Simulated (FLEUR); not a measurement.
# GeSe (Pnma) in FLEUR: a series of runs

Aim: see how the results for GeSe move with the level of theory and the settings. Levels: LDA (Perdew-Zunger), PBEsol. Tasks: band structure, equation of state.

Everything below comes from runs of FLEUR MaX-R8.1 (later development tree). Logs are shortened: lines on timing, memory, paths and dates and some standing lists are left out, and cuts for length are marked.

### Step 1. Starting point

Symmetry: Pnma, No. 62, orthorhombic system. The conventional cell has a = 10.790 Å, b = 3.820 Å, c = 4.380 Å, α = 90.00°, β = 90.00°, γ = 90.00°. Around Se (site symmetry m) lie 3 Ge at 2.54 to 2.58 Å. Ge (site symmetry m) is surrounded by 3 Se at 2.54 to 2.58 Å.

### Step 2. Band structure, LDA (Perdew-Zunger)

inp.xml reads:

```xml
<?xml version="1.0" encoding="UTF-8" standalone="no"?>
<fleurInput fleurInputVersion="0.39">
   <comment>
      GeSe                                                                                                
   </comment>
   <calculationSetup>
      <cutoffs Kmax="4.41" Gmax="13.7" GmaxXC="13.7" numbands="0"/>
      <scfLoop itmax="60" minDistance="0.00001" maxIterBroyd="15" imix="Anderson" alpha="0.05" precondParam="0.0" spinf="2.0" sdNocoIR="T"/>
      <coreElectrons ctail="T" frcor="F" kcrel="0" coretail_lmax="0"/>
      <xcFunctional name="pz" relativisticCorrections="F"/>
      <magnetism jspins="1"/>
      <soc l_soc="F" theta="0.0" phi="0.0" spav="F"/>
      <expertModes spex="0" secvar="F"/>
      <geometryOptimization l_f="F" forcealpha="1.0" forcemix="BFGS" epsdisp="0.00001" epsforce="0.00001"/>
      <ldaU l_linMix="F" mixParam="0.05" spinf="1.0"/>
   </calculationSetup>
   <cell>
      <bzIntegration valenceElectrons="152.0" mode="hist" fermiSmearingEnergy="0.00183747">
         <kPointListSelection listName="default-1"/>
         <!-- k-points included here -->
         <xi:include xmlns:xi="http://www.w3.org/2001/XInclude" href="kpts.xml"> </xi:include>
      </bzIntegration>
      <!-- symmetry operations included here -->
[... 42 lines left out ...]
   </atomSpecies>
   <atomGroups>
      <atomGroup species="Selenium (Se)">
         <relPos label="                   1">.1480000000 1.000/4.000 -.4970000000</relPos>
         <relPos label="                   2">-.3520000000 1.000/4.000 -.0030000000</relPos>
         <relPos label="                   3">.3520000000 -1.000/4.000 .0030000000</relPos>
         <relPos label="                   4">-.1480000000 -1.000/4.000 .4970000000</relPos>
         <force calculate="T" relaxXYZ="TTT"/>
      </atomGroup>
      <atomGroup species="Germanium (Ge)">
         <relPos label="                   5">-.1210000000 1.000/4.000 .1060000000</relPos>
         <relPos label="                   6">.3790000000 1.000/4.000 .3940000000</relPos>
         <relPos label="                   7">-.3790000000 -1.000/4.000 -.3940000000</relPos>
         <relPos label="                   8">.1210000000 -1.000/4.000 -.1060000000</relPos>
         <force calculate="T" relaxXYZ="TTT"/>
      </atomGroup>
   </atomGroups>
   <output dos="F" band="F" slice="F">
      <checks vchk="F" cdinf="F"/>
      <bandDOS minEnergy="-.5*Htr" maxEnergy="0.5*Htr" sigma="0.015" storeEVData="T"/>
      <vacuumDOS vacdos="F" integ="F" star="F" nstars="0" locx1="0.0" locy1="0.0" locx2="0.0" locy2="0.0" nstm="0" tworkf="0.0"/>
      <unfoldingBand unfoldBand="F" supercellX="1" supercellY="1" supercellZ="1"/>
      <plotting iplot="0" polar="F">
         <plot TwoD="T" vec1="  1.0  0.0  0.0" vec2="  0.0  1.0  0.0" vec3="  0.0  0.0  1.0" zero="  0.0  0.0  0.0" file="plot"/>
      </plotting>
      <chargeDensitySlicing numkpt="0" minEigenval="0.0" maxEigenval="0.0" nnne="0" pallst="F"/>
      <specialOutput eonly="F"/>
      <moessbauerParams electricFieldGradient="T" isomerShift="T" coreHyperfine="T" valenceHyperfine="T"/>
      <magneticCircularDichroism mcd="F" energyLo="-10.0" energyUp="0.0"/>
   </output>
  <!-- We include the file relax.xml here to enable relaxations (see documentation) -->
  <xi:include xmlns:xi="http://www.w3.org/2001/XInclude" href="relax.xml"> <xi:fallback/> </xi:include>
</fleurInput>
```

crystal.txt reads:

```
GeSe
&input cartesian=F /
10.7900000000  0.0000000000  0.0000000000
0.0000000000  3.8200000000  0.0000000000
0.0000000000  0.0000000000  4.3800000000
1.8897261246
1.0 1.0 1.0

8
34 0.1480000000  0.2500000000  0.5030000000
34 0.6480000000  0.2500000000  0.9970000000
34 0.3520000000  0.7500000000  0.0030000000
34 0.8520000000  0.7500000000  0.4970000000
32 0.8790000000  0.2500000000  0.1060000000
32 0.3790000000  0.2500000000  0.3940000000
32 0.6210000000  0.7500000000  0.6060000000
32 0.1210000000  0.7500000000  0.8940000000

&kpt div1=3 div2=7 div3=6 gamma=T /
```

inp.xml (bands) reads:

```
<?xml version="1.0" encoding="UTF-8" standalone="no"?>
<fleurInput fleurInputVersion="0.39">
   <comment>
      GeSe                                                                                                
   </comment>
   <calculationSetup>
      <cutoffs Kmax="4.41" Gmax="13.7" GmaxXC="13.7" numbands="0"/>
      <scfLoop itmax="60" minDistance="0.00001" maxIterBroyd="15" imix="Anderson" alpha="0.05" precondParam="0.0" spinf="2.0" sdNocoIR="T"/>
      <coreElectrons ctail="T" frcor="F" kcrel="0" coretail_lmax="0"/>
      <xcFunctional name="pz" relativisticCorrections="F"/>
      <magnetism jspins="1"/>
      <soc l_soc="F" theta="0.0" phi="0.0" spav="F"/>
      <expertModes spex="0" secvar="F"/>
      <geometryOptimization l_f="F" forcealpha="1.0" forcemix="BFGS" epsdisp="0.00001" epsforce="0.00001"/>
      <ldaU l_linMix="F" mixParam="0.05" spinf="1.0"/>
   </calculationSetup>
   <cell>
      <bzIntegration valenceElectrons="152.0" mode="hist" fermiSmearingEnergy="0.00183747">
         <kPointListSelection listName="path-1"/>
         <!-- k-points included here -->
         <xi:include xmlns:xi="http://www.w3.org/2001/XInclude" href="kpts.xml"> </xi:include>
      </bzIntegration>
      <!-- symmetry operations included here -->
[... 46 lines left out ...]
         <relPos label="                   2">-.3520000000 1.000/4.000 -.0030000000</relPos>
         <relPos label="                   3">.3520000000 -1.000/4.000 .0030000000</relPos>
         <relPos label="                   4">-.1480000000 -1.000/4.000 .4970000000</relPos>
         <force calculate="T" relaxXYZ="TTT"/>
      </atomGroup>
      <atomGroup species="Germanium (Ge)">
         <relPos label="                   5">-.1210000000 1.000/4.000 .1060000000</relPos>
         <relPos label="                   6">.3790000000 1.000/4.000 .3940000000</relPos>
         <relPos label="                   7">-.3790000000 -1.000/4.000 -.3940000000</relPos>
         <relPos label="                   8">.1210000000 -1.000/4.000 -.1060000000</relPos>
         <force calculate="T" relaxXYZ="TTT"/>
      </atomGroup>
   </atomGroups>
   <output dos="F" band="T" slice="F">
      <checks vchk="F" cdinf="F"/>
      <bandDOS minEnergy="-.5*Htr" maxEnergy="0.5*Htr" sigma="0.015" storeEVData="T"/>
      <vacuumDOS vacdos="F" integ="F" star="F" nstars="0" locx1="0.0" locy1="0.0" locx2="0.0" locy2="0.0" nstm="0" tworkf="0.0"/>
      <unfoldingBand unfoldBand="F" supercellX="1" supercellY="1" supercellZ="1"/>
      <plotting iplot="0" polar="F">
         <plot TwoD="T" vec1="  1.0  0.0  0.0" vec2="  0.0  1.0  0.0" vec3="  0.0  0.0  1.0" zero="  0.0  0.0  0.0" file="plot"/>
      </plotting>
      <chargeDensitySlicing numkpt="0" minEigenval="0.0" maxEigenval="0.0" nnne="0" pallst="F"/>
      <specialOutput eonly="F"/>
      <moessbauerParams electricFieldGradient="T" isomerShift="T" coreHyperfine="T" valenceHyperfine="T"/>
      <magneticCircularDichroism mcd="F" energyLo="-10.0" energyUp="0.0"/>
   </output>
  <!-- We include the file relax.xml here to enable relaxations (see documentation) -->
  <xi:include xmlns:xi="http://www.w3.org/2001/XInclude" href="relax.xml"> <xi:fallback/> </xi:include>
</fleurInput>
```

Potentials or basis: all-electron, FLAPW.

Command:

```console
$ inpgen -f crystal.txt -profile fastHighL
$ # inp.xml edited to the form shown
$ fleur_MPI
$ fleur_MPI   # second run, on inp.xml (bands)
```

What it wrote:

```text
Welcome to FLEUR        (www.flapw.de)
      MaX-Release 8.1          (www.max-centre.eu)

 ========== k-point set info ==========
 Selected k-point list: default-1
 k-point list type: mesh
 3 x 7 x 6
 Number of k points: 32

 ------------Calculation Setup---------------------------
 Number of MPI-tasks      :            1
 Number of PE/node        :            1
 Number of OMP-threads    :            1
 Most efficient MPI parallelization for:
           1           2           4           8          16          32
 Additional eigenvalue parallelization possible
 Number of basis functions:         2116
 Approximate size of matrices (H+S) per k-point:         0.067 GB
 --------------------------------------------------------
 Iteration:     1   Distance:       4.97979610 me/bohr^3
 Iteration:     2   Distance:       4.54912298 me/bohr^3
 Iteration:     3   Distance:       2.57963603 me/bohr^3
 Iteration:     4   Distance:       0.91090008 me/bohr^3
 Iteration:     5   Distance:       0.60952775 me/bohr^3
 Iteration:     6   Distance:       0.09044947 me/bohr^3
 Iteration:     7   Distance:       0.07196905 me/bohr^3
 Iteration:     8   Distance:       0.02615200 me/bohr^3
 Iteration:     9   Distance:       0.00800081 me/bohr^3
 Iteration:    10   Distance:       0.00649227 me/bohr^3
 Iteration:    11   Distance:       0.00189432 me/bohr^3
 Iteration:    12   Distance:       0.00065031 me/bohr^3
 Iteration:    13   Distance:       0.00045937 me/bohr^3
 Iteration:    14   Distance:       0.00010610 me/bohr^3
 Iteration:    15   Distance:       0.00002738 me/bohr^3
 Iteration:    16   Distance:       0.00002443 me/bohr^3
 Iteration:    17   Distance:       0.00001322 me/bohr^3
 Iteration:    18   Distance:       0.00000383 me/bohr^3

 ********************************************************************
 Run finished successfully
 Stop message:
   all done
 ********************************************************************
```

Wall time 23 min (1 thread of Arm Neoverse V2, shared host); peak memory 0.29 GiB.

What came out:

- Free energy: -492338.1943 eV
- Band gap on the k mesh: 0.58 eV, indirect (least direct gap 0.68 eV)
- Band gap along the path: 0.62 eV, indirect (least direct gap 0.68 eV)
- Valence electrons inside the program's atomic spheres: Se 13.96; Ge 19.96 (radii Se 2.22, Ge 2.22 bohr)

Levels at the corners of the path, in eV from the valence-band top:
```tsv
point	band 74	band 75	band 76	band 77	band 78	band 79
Γ	-1.07	-0.78	-0.06	0.62	2.65	2.72
X	-1.46	-1.19	-1.19	1.13	1.13	1.17
S	-2.23	-1.52	-1.52	2.94	2.94	3.27
Y	-1.01	-0.38	-0.38	1.32	1.32	2.06
Γ	-1.07	-0.78	-0.06	0.62	2.65	2.72
Z	-1.58	-0.36	-0.36	2.34	2.34	2.51
U	-1.59	-1.59	-1.59	1.46	1.46	1.46
R	-1.45	-1.45	-1.45	2.54	2.54	2.54
T	-0.62	-0.48	-0.48	1.37	1.37	2.03
Z	-1.58	-0.36	-0.36	2.34	2.34	2.51
Y	-1.01	-0.38	-0.38	1.32	1.32	2.06
T	-0.62	-0.48	-0.48	1.37	1.37	2.03
U	-1.59	-1.59	-1.59	1.46	1.46	1.46
X	-1.46	-1.19	-1.19	1.13	1.13	1.17
S	-2.23	-1.52	-1.52	2.94	2.94	3.27
R	-1.45	-1.45	-1.45	2.54	2.54	2.54
```

Core levels (eV from the Fermi level):
| atom | levels |
| --- | --- |
| 1 Se | 1s1/2 -12474.1, 2s1/2 -1598.6, 2p1/2 -1435.0, 2p3/2 -1393.3, 3s1/2 -207.2, 3p1/2 -151.2, 3p3/2 -145.3 |
| 2 Se | 1s1/2 -12474.1, 2s1/2 -1598.6, 2p1/2 -1435.0, 2p3/2 -1393.3, 3s1/2 -207.2, 3p1/2 -151.2, 3p3/2 -145.3 |
| 3 Se | 1s1/2 -12474.1, 2s1/2 -1598.6, 2p1/2 -1435.0, 2p3/2 -1393.3, 3s1/2 -207.2, 3p1/2 -151.2, 3p3/2 -145.3 |
| 4 Se | 1s1/2 -12474.1, 2s1/2 -1598.6, 2p1/2 -1435.0, 2p3/2 -1393.3, 3s1/2 -207.2, 3p1/2 -151.2, 3p3/2 -145.3 |
| 5 Ge | 1s1/2 -10933.6, 2s1/2 -1364.4, 2p1/2 -1214.5, 2p3/2 -1182.7 |
| 6 Ge | 1s1/2 -10933.6, 2s1/2 -1364.4, 2p1/2 -1214.5, 2p3/2 -1182.7 |

### Step 3. Equation of state, LDA (Perdew-Zunger), 21.21 Å³/atom (volume scaled by 0.94)

Changes to inp.xml since step 2:

```diff
@@ -6,3 +6,3 @@
    <calculationSetup>
-      <cutoffs Kmax="4.41" Gmax="13.7" GmaxXC="13.7" numbands="0"/>
+      <cutoffs Kmax="4.56" Gmax="14.1" GmaxXC="14.1" numbands="0"/>
       <scfLoop itmax="60" minDistance="0.00001" maxIterBroyd="15" imix="Anderson" alpha="0.05" precondParam="0.0" spinf="2.0" sdNocoIR="T"/>
@@ -24,3 +24,3 @@
       <xi:include xmlns:xi="http://www.w3.org/2001/XInclude" href="sym.xml"> </xi:include>
-      <bulkLattice scale="1.0">
+      <bulkLattice scale="0.9795861087">
          <bravaisMatrix>
@@ -34,3 +34,3 @@
       <species name="Selenium (Se)" element="Se" atomicNumber="34">
-         <mtSphere radius="2.22" gridPoints="735" logIncrement="0.017"/>
+         <mtSphere radius="2.15" gridPoints="735" logIncrement="0.017"/>
          <atomicCutoffs lmax="9" lnonsphr="7"/>
@@ -49,3 +49,3 @@
       <species name="Germanium (Ge)" element="Ge" atomicNumber="32">
-         <mtSphere radius="2.22" gridPoints="735" logIncrement="0.017"/>
+         <mtSphere radius="2.15" gridPoints="735" logIncrement="0.017"/>
          <atomicCutoffs lmax="9" lnonsphr="7"/>
```

Potentials or basis: all-electron, FLAPW.

Command:

```console
$ inpgen -f crystal.txt -profile fastHighL
$ # inp.xml edited to the form shown
$ fleur_MPI
```

It took 27 min on 1 thread of Arm Neoverse V2, shared host; peak memory 0.3 GiB.

Results (log left out):

```
Free energy                                           : -492338.1684 eV
Band gap on the k mesh                                : 0.44 eV, indirect (least direct gap 0.56 eV)
Valence electrons inside the program's atomic spheres : Se 13.77; Ge 19.84 (radii Se 2.15, Ge 2.15 bohr)
```

Caveat: an odd mesh through Γ misses points on the zone boundary, where band edges often lie.

### Step 4. Equation of state, LDA (Perdew-Zunger), 21.66 Å³/atom (volume scaled by 0.96)

Changes to inp.xml since step 3:

```diff
@@ -24,3 +24,3 @@
       <xi:include xmlns:xi="http://www.w3.org/2001/XInclude" href="sym.xml"> </xi:include>
-      <bulkLattice scale="0.9795861087">
+      <bulkLattice scale="0.9864848297">
          <bravaisMatrix>
```

Command:

```console
$ inpgen -f crystal.txt -profile fastHighL
$ # inp.xml edited to the form shown
$ fleur_MPI
```

Wall time 27 min (1 thread of Arm Neoverse V2, shared host); peak memory 0.32 GiB.

The run converged. Its results:

* Free energy: -492338.2073 eV
* Band gap on the k mesh: 0.49 eV, indirect (least direct gap 0.60 eV)
* Valence electrons inside the program's atomic spheres: Se 13.76; Ge 19.83 (radii Se 2.15, Ge 2.15 bohr)

Caveat: an odd mesh through Γ misses points on the zone boundary, where band edges often lie.

### Step 5. Band structure, PBEsol

Changes to inp.xml since step 4:

```diff
@@ -6,6 +6,6 @@
    <calculationSetup>
-      <cutoffs Kmax="4.56" Gmax="14.1" GmaxXC="14.1" numbands="0"/>
+      <cutoffs Kmax="3.8" Gmax="11.8" GmaxXC="11.8" numbands="0"/>
       <scfLoop itmax="60" minDistance="0.00001" maxIterBroyd="15" imix="Anderson" alpha="0.05" precondParam="0.0" spinf="2.0" sdNocoIR="T"/>
       <coreElectrons ctail="T" frcor="F" kcrel="0" coretail_lmax="0"/>
-      <xcFunctional name="pz" relativisticCorrections="F"/>
+      <xcFunctional name="PBEs" relativisticCorrections="F"/>
       <magnetism jspins="1"/>
@@ -24,3 +24,3 @@
       <xi:include xmlns:xi="http://www.w3.org/2001/XInclude" href="sym.xml"> </xi:include>
-      <bulkLattice scale="0.9864848297">
+      <bulkLattice scale="1.0">
          <bravaisMatrix>
@@ -34,3 +34,3 @@
       <species name="Selenium (Se)" element="Se" atomicNumber="34">
-         <mtSphere radius="2.15" gridPoints="735" logIncrement="0.017"/>
+         <mtSphere radius="2.22" gridPoints="735" logIncrement="0.017"/>
          <atomicCutoffs lmax="9" lnonsphr="7"/>
@@ -49,3 +49,3 @@
       <species name="Germanium (Ge)" element="Ge" atomicNumber="32">
-         <mtSphere radius="2.15" gridPoints="735" logIncrement="0.017"/>
+         <mtSphere radius="2.22" gridPoints="735" logIncrement="0.017"/>
          <atomicCutoffs lmax="9" lnonsphr="7"/>
```

crystal.txt is that of step 2.

Changes to inp.xml (bands) since step 2:

```diff
@@ -6,6 +6,6 @@
    <calculationSetup>
-      <cutoffs Kmax="4.41" Gmax="13.7" GmaxXC="13.7" numbands="0"/>
+      <cutoffs Kmax="3.8" Gmax="11.8" GmaxXC="11.8" numbands="0"/>
       <scfLoop itmax="60" minDistance="0.00001" maxIterBroyd="15" imix="Anderson" alpha="0.05" precondParam="0.0" spinf="2.0" sdNocoIR="T"/>
       <coreElectrons ctail="T" frcor="F" kcrel="0" coretail_lmax="0"/>
-      <xcFunctional name="pz" relativisticCorrections="F"/>
+      <xcFunctional name="PBEs" relativisticCorrections="F"/>
       <magnetism jspins="1"/>
```

Potentials or basis: all-electron, FLAPW.

Command:

```console
$ inpgen -f crystal.txt -profile fastHighL
$ # inp.xml edited to the form shown
$ fleur_MPI
$ fleur_MPI   # second run, on inp.xml (bands)
```

What it wrote:

```text
Welcome to FLEUR        (www.flapw.de)
      MaX-Release 8.1          (www.max-centre.eu)

 ========== k-point set info ==========
 Selected k-point list: default-1
 k-point list type: mesh
 3 x 7 x 6
 Number of k points: 32

 ------------Calculation Setup---------------------------
 Number of MPI-tasks      :            1
 Number of PE/node        :            1
 Number of OMP-threads    :            1
 Most efficient MPI parallelization for:
           1           2           4           8          16          32
 Additional eigenvalue parallelization possible
 Number of basis functions:         1486
 Approximate size of matrices (H+S) per k-point:         0.033 GB
 --------------------------------------------------------
 Iteration:     1   Distance:       5.01097443 me/bohr^3
 Iteration:     2   Distance:       4.57872623 me/bohr^3
 Iteration:     3   Distance:       2.56741529 me/bohr^3
 Iteration:     4   Distance:       0.83245910 me/bohr^3
 Iteration:     5   Distance:       0.54602621 me/bohr^3
 Iteration:     6   Distance:       0.08573033 me/bohr^3
 Iteration:     7   Distance:       0.07471639 me/bohr^3
 Iteration:     8   Distance:       0.03001846 me/bohr^3
 Iteration:     9   Distance:       0.00883029 me/bohr^3
 Iteration:    10   Distance:       0.00690182 me/bohr^3
 Iteration:    11   Distance:       0.00216622 me/bohr^3
 Iteration:    12   Distance:       0.00068887 me/bohr^3
 Iteration:    13   Distance:       0.00031073 me/bohr^3
 Iteration:    14   Distance:       0.00012250 me/bohr^3
 Iteration:    15   Distance:       0.00003431 me/bohr^3
 Iteration:    16   Distance:       0.00003052 me/bohr^3
 Iteration:    17   Distance:       0.00001692 me/bohr^3
 Iteration:    18   Distance:       0.00000501 me/bohr^3

 ********************************************************************
 Run finished successfully
 Stop message:
   all done
 ********************************************************************
```

Run time: 11 min. Hardware: 1 thread of Arm Neoverse V2, shared host; peak memory 0.19 GiB.

Results:

```
Free energy                                           : -492652.7135 eV
Band gap on the k mesh                                : 0.58 eV, indirect (least direct gap 0.68 eV)
Band gap along the path                               : 0.61 eV, indirect (least direct gap 0.68 eV)
Valence electrons inside the program's atomic spheres : Se 13.95; Ge 19.94 (radii Se 2.22, Ge 2.22 bohr)
```

Levels at the corners of the path, in eV from the valence-band top:
| point | band 73 | band 74 | band 75 | band 76 | band 77 | band 78 | band 79 | band 80 |
| --- | --- | --- | --- | --- | --- | --- | --- | --- |
| Γ | -1.30 | -1.08 | -0.80 | -0.07 | 0.61 | 2.61 | 2.69 | 2.74 |
| X | -1.47 | -1.47 | -1.20 | -1.20 | 1.10 | 1.10 | 1.19 | 1.19 |
| S | -2.26 | -2.26 | -1.55 | -1.55 | 2.95 | 2.95 | 3.27 | 3.27 |
| Y | -1.01 | -1.01 | -0.38 | -0.38 | 1.33 | 1.33 | 2.09 | 2.09 |
| Γ | -1.30 | -1.08 | -0.80 | -0.07 | 0.61 | 2.61 | 2.69 | 2.74 |
| Z | -1.62 | -1.62 | -0.38 | -0.38 | 2.31 | 2.31 | 2.51 | 2.51 |
| U | -1.60 | -1.60 | -1.60 | -1.60 | 1.46 | 1.46 | 1.46 | 1.46 |
| R | -1.48 | -1.48 | -1.48 | -1.48 | 2.53 | 2.53 | 2.53 | 2.53 |
| T | -0.64 | -0.64 | -0.47 | -0.47 | 1.37 | 1.37 | 2.04 | 2.04 |
| Z | -1.62 | -1.62 | -0.38 | -0.38 | 2.31 | 2.31 | 2.51 | 2.51 |
| Y | -1.01 | -1.01 | -0.38 | -0.38 | 1.33 | 1.33 | 2.09 | 2.09 |
| T | -0.64 | -0.64 | -0.47 | -0.47 | 1.37 | 1.37 | 2.04 | 2.04 |
| U | -1.60 | -1.60 | -1.60 | -1.60 | 1.46 | 1.46 | 1.46 | 1.46 |
| X | -1.47 | -1.47 | -1.20 | -1.20 | 1.10 | 1.10 | 1.19 | 1.19 |
| S | -2.26 | -2.26 | -1.55 | -1.55 | 2.95 | 2.95 | 3.27 | 3.27 |
| R | -1.48 | -1.48 | -1.48 | -1.48 | 2.53 | 2.53 | 2.53 | 2.53 |

Core levels (eV from the Fermi level):
```csv
atom,levels
1 Se,"1s1/2 -12485.9, 2s1/2 -1599.9, 2p1/2 -1435.1, 2p3/2 -1393.4, 3s1/2 -207.8, 3p1/2 -151.4, 3p3/2 -145.6"
2 Se,"1s1/2 -12485.9, 2s1/2 -1599.9, 2p1/2 -1435.1, 2p3/2 -1393.4, 3s1/2 -207.8, 3p1/2 -151.4, 3p3/2 -145.6"
3 Se,"1s1/2 -12485.9, 2s1/2 -1599.9, 2p1/2 -1435.1, 2p3/2 -1393.4, 3s1/2 -207.8, 3p1/2 -151.4, 3p3/2 -145.6"
4 Se,"1s1/2 -12485.9, 2s1/2 -1599.9, 2p1/2 -1435.1, 2p3/2 -1393.4, 3s1/2 -207.8, 3p1/2 -151.4, 3p3/2 -145.6"
5 Ge,"1s1/2 -10944.7, 2s1/2 -1365.8, 2p1/2 -1214.7, 2p3/2 -1182.9"
6 Ge,"1s1/2 -10944.7, 2s1/2 -1365.8, 2p1/2 -1214.7, 2p3/2 -1182.9"
```
